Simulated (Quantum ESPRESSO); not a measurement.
MoW under changes of volume

One of the cells (15.831 Å³/atom); the others are scaled copies at fixed shape and fractional positions:

```
W Mo
1.0
     1.57928   -2.23430    0.00000
     1.57928    2.23430    0.00000
     0.00000    0.00000    4.48659
W Mo
1 1
Direct
  0.50000 0.50000 0.50000
  0.00000 0.00000 0.00000
```

The cell comes from a database or a generator and needn't be the stable form of this composition.

* Program: Quantum ESPRESSO 7.5
* Functional: r2SCAN
* Potentials or basis: SG15 PBE 1.2
* Cutoff: 1020 eV
* Density cutoff: 4082 eV
* k mesh: 6 × 6 × 3
* Occupations: fermi-dirac, width 0.05 eV
* Spin: no spin polarisation

| volume (Å³/atom) | energy over the lowest point (meV/atom) | pressure (GPa) |
| --- | --- | --- |
| 14.881 | 13.04 | 10.3 |
| 15.198 | 0.00 | 3.2 |
| 15.515 | 0.28 | -3.2 |
| 15.831 | ? | ? |
| 16.148 | 35.26 | -13.9 |
| 16.465 | 67.48 | -18.4 |
| 16.781 | 108.11 | -22.4 |

**Question.** What does the run at 15.831 Å³/atom give?

**Answer.** Energy over the lowest point 12.47 meV/atom; pressure -8.8 GPa.

Worked out: A Birch-Murnaghan fit of order 3 (a polynomial in V^(-2/3)) to the other rows has its minimum at 15.35 Å³/atom with B0 = V·E''(V) = 309 GPa and B' = 4.5 at fixed shape and positions, which overstates the stiffness. It gives 12.44 meV/atom at 15.831 Å³/atom, against the run's 12.47, and -dE/dV = -8.9 GPa, against -8.8.

Energies are extrapolated to zero smearing.

Caveats: all runs use coarse meshes; the potentials were made for another functional, which shifts forces and pressure.

Time and hardware: 7 timed runs behind this (r2SCAN single point; inputs of 2 atoms) needed 72 to 86 s of wall time each (median 76 s), on 2 MPI ranks of Arm Neoverse V2. Launch command: `OMP_NUM_THREADS=1 mpirun -n 2 pw.x -nk 2 -in pw.in > pw.out`. The hosts were shared with other jobs.
